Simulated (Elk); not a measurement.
**Band table of a virtual crystal with nuclear charges 25.00, 46.05**

```
cell (Å)
  2.8770 0.0000 0.0000
  0.0000 2.8770 0.0000
  0.0000 0.0000 3.5850
atom  nuclear charge  fractional position
  1  25.00  0.0000 0.0000 0.0000
  2  46.05  0.5000 0.5000 0.5000
```

The cell is entry 1522067 of the Crystallography Open Database, unrelaxed.

Computed with Elk 11.2.3 (with local patches); functional LDA, scalar-relativistic. Settings: a Γ-centred 11×11×9 k mesh, Fermi–Dirac smearing of 0.054 eV, R·Kmax = 7.5, lmax = 8, sphere radii Mn 2.33, Z=46.05 2.53 bohr, spin-polarised from start moments Mn1 up. Methods: all-electron APW+lo with Dirac cores.

This run: nuclear charge of Pd moved to 46.05.

Fractional nuclear charges stand for the mean of neighbouring elements (virtual-crystal approximation).

Antiferromagnetic order, which Cr and Mn prefer near zero pressure, wasn't tried. Other magnetic orders may lie lower. Elk's basis wasn't converged run by run.

Path points, in fractions of the reciprocal vectors: Γ (0.000, 0.000, 0.000), X (0.000, 0.500, 0.000), M (0.500, 0.500, 0.000), Z (0.000, 0.000, 0.500), R (0.000, 0.500, 0.500), A (0.500, 0.500, 0.500). Levels in eV from the Fermi level, spin up; bands 9 to 22, counted from the lowest band of the run. The gap is zero.

```
# k(1/Å) point b9 b10 b11 b12 b13 b14 b15 b16 b17 b18 b19 b20 b21 b22
0.000 Γ -8.05 -5.44 -5.25 -3.28 -3.28 -2.41 -2.25 -1.40 -0.79 -0.50 -0.50 3.70 10.33 10.33
0.273 - -7.72 -5.27 -5.08 -3.37 -3.18 -2.34 -2.33 -1.44 -1.05 -1.01 -0.61 4.61 8.43 10.76
0.546 - -6.82 -4.88 -4.57 -3.58 -2.91 -2.52 -2.33 -1.94 -1.48 -1.33 -0.89 5.34 6.58 10.87
0.819 - -5.62 -4.42 -4.07 -3.80 -2.69 -2.66 -2.56 -2.50 -1.89 -1.32 -0.76 2.55 9.01 11.26
1.092 X -4.89 -4.14 -3.96 -3.90 -2.94 -2.78 -2.76 -2.19 -2.05 -1.65 0.23 0.68 11.31 11.79
1.310 - -4.77 -4.26 -4.04 -3.96 -3.28 -3.24 -2.16 -1.91 -1.72 -1.47 0.30 0.73 11.52 11.84
1.529 - -4.76 -4.75 -4.34 -3.92 -3.55 -2.89 -1.58 -1.58 -1.14 -1.10 0.51 0.85 11.77 11.93
1.747 - -5.27 -4.94 -4.64 -4.46 -2.57 -2.12 -1.24 -1.19 -0.71 -0.69 0.80 1.01 9.72 10.06
1.966 - -5.62 -5.11 -4.85 -4.80 -1.48 -1.31 -1.01 -1.00 -0.42 -0.41 1.04 1.11 7.98 8.48
2.184 M -5.74 -5.18 -4.92 -4.92 -0.94 -0.93 -0.92 -0.91 -0.32 -0.32 1.11 1.11 7.29 7.86
2.441 - -5.58 -5.10 -4.82 -4.75 -1.75 -1.14 -1.06 -0.99 -0.57 -0.34 -0.04 2.12 7.56 9.18
2.699 - -5.37 -4.86 -4.55 -4.25 -2.92 -1.87 -1.58 -1.39 -1.19 -1.10 -0.37 3.89 7.71 10.36
2.956 - -5.89 -4.63 -4.15 -3.92 -3.48 -2.76 -1.87 -1.80 -1.78 -1.27 -0.41 5.82 8.03 8.26
3.213 - -6.95 -4.89 -4.65 -3.73 -2.91 -2.61 -2.11 -2.02 -1.47 -1.39 -0.46 6.22 7.77 8.71
3.471 - -7.76 -5.28 -5.10 -3.41 -3.15 -2.33 -2.33 -1.43 -1.09 -0.99 -0.49 4.50 9.50 9.71
3.728 Γ -8.05 -5.44 -5.25 -3.28 -3.28 -2.41 -2.25 -1.40 -0.79 -0.50 -0.50 3.70 10.33 10.33
3.947 - -7.84 -5.36 -5.17 -3.22 -3.22 -2.51 -2.20 -1.45 -0.84 -0.67 -0.67 2.69 10.74 10.74
4.166 - -7.23 -5.17 -4.96 -3.05 -3.05 -2.79 -2.06 -1.62 -1.11 -1.11 -1.01 0.79 11.88 11.88
4.385 - -6.33 -5.04 -4.68 -3.16 -2.79 -2.79 -1.86 -1.84 -1.60 -1.60 -1.23 -0.89 13.53 13.54
4.605 Z -5.61 -5.23 -4.51 -3.36 -2.60 -2.60 -1.96 -1.89 -1.89 -1.72 -1.61 -1.39 15.45 15.52
4.878 - -5.39 -5.17 -4.37 -3.46 -2.79 -2.54 -2.44 -2.42 -1.28 -1.26 -1.25 -1.21 12.25 12.83
5.151 - -5.31 -5.18 -3.56 -3.14 -3.04 -3.03 -2.68 -2.43 -0.89 -0.86 -0.68 -0.63 9.12 9.43
5.424 - -5.61 -5.22 -3.45 -3.43 -2.83 -2.39 -2.04 -1.89 -0.65 -0.63 -0.34 -0.19 6.60 6.65
5.697 R -5.74 -5.25 -3.60 -3.52 -2.82 -2.33 -1.06 -1.03 -0.56 -0.55 -0.47 -0.12 5.31 5.63
5.915 - -5.62 -5.06 -3.72 -3.60 -2.75 -2.25 -1.62 -1.44 -1.07 -1.04 0.78 1.02 5.33 5.62
6.133 - -5.29 -4.52 -4.04 -3.79 -2.54 -2.51 -2.22 -2.03 -1.10 -1.06 2.25 2.54 5.42 5.65
6.352 - -4.86 -4.43 -4.04 -3.84 -3.13 -2.71 -2.23 -1.76 -1.12 -1.06 3.87 4.19 5.69 5.84
6.570 - -4.74 -4.49 -4.25 -3.49 -3.30 -2.99 -1.99 -1.58 -1.03 -0.98 5.62 5.88 6.30 6.35
6.788 A -4.85 -4.34 -4.34 -3.61 -3.09 -3.09 -1.93 -1.55 -0.93 -0.93 6.96 6.96 7.19 7.19
7.046 - -4.70 -4.44 -4.30 -3.47 -3.18 -3.17 -1.99 -1.59 -1.08 -1.02 4.92 4.96 7.45 7.50
7.303 - -4.63 -4.28 -4.19 -3.44 -3.41 -3.20 -2.21 -1.72 -1.40 -1.30 2.79 2.83 8.36 8.73
7.561 - -4.80 -4.02 -3.98 -3.79 -3.73 -3.03 -2.36 -1.83 -1.66 -1.64 1.19 1.21 9.65 10.02
7.818 - -4.97 -4.75 -4.16 -3.78 -3.18 -3.01 -2.20 -2.05 -1.79 -1.73 -0.04 -0.01 11.29 11.72
8.075 - -5.38 -5.15 -4.42 -3.51 -2.83 -2.59 -2.41 -1.95 -1.86 -1.56 -1.01 -1.00 13.23 13.77
8.333 Z -5.61 -5.23 -4.51 -3.36 -2.60 -2.60 -1.96 -1.89 -1.89 -1.72 -1.61 -1.39 15.45 15.52
```

Time and hardware: the Elk run behind this (2 atoms in its input) took 4.7 min of wall time on one thread of Arm Neoverse N1. The command was `OMP_NUM_THREADS=1 elk`. The host was shared, so the time is rough.
